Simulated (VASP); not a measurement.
Here is a VASP 6.6.1 calculation.

Contents of INCAR:

```
ALGO = Normal
EDIFF = 1E-6
ENCUT = 450
GGA = PE
ISIF = 2
ISMEAR = 0
LASPH = True
LCHARG = False
LREAL = False
LWAVE = False
NELM = 80
PREC = Accurate
SIGMA = 0.02
```

File KPOINTS:

```
k-points
0
Gamma
  7 7 7
```

The input POSCAR:

```
HRh
1.0
    0.0000000000      2.0124788818      2.0124788818
    2.0124788818      0.0000000000      2.0124788818
    2.0124788818      2.0124788818      0.0000000000
Rh H
1 1
Direct
    0.0000000000      0.0000000000      0.0000000000
    0.5000000000      0.5000000000      0.5000000000
```

Potentials or basis: VASP PAW PBE potentials, release 64 (Rh_GW, H_GW).

Command:

```bash
$ cat potpaw_PBE.64/Rh_GW/POTCAR potpaw_PBE.64/H_GW/POTCAR > POTCAR
$ mpirun -np 1 vasp_std > vasp.out
```

**Question.** Predict the band gap on the k mesh.

**Answer.** None (metal or under the smearing width).

**Question.** What does it give for the pressure?

**Answer.** 2.4 GPa.

Caveat: the k mesh is coarse (spacing up to 0.39 Å⁻¹), so the values aren't converged.

The PBE single point behind this (2 atoms in its input) needed 3.4 s of wall time on one MPI rank of Intel Xeon 6975P-C (Granite Rapids). The host was shared with other jobs, which can slow a run.
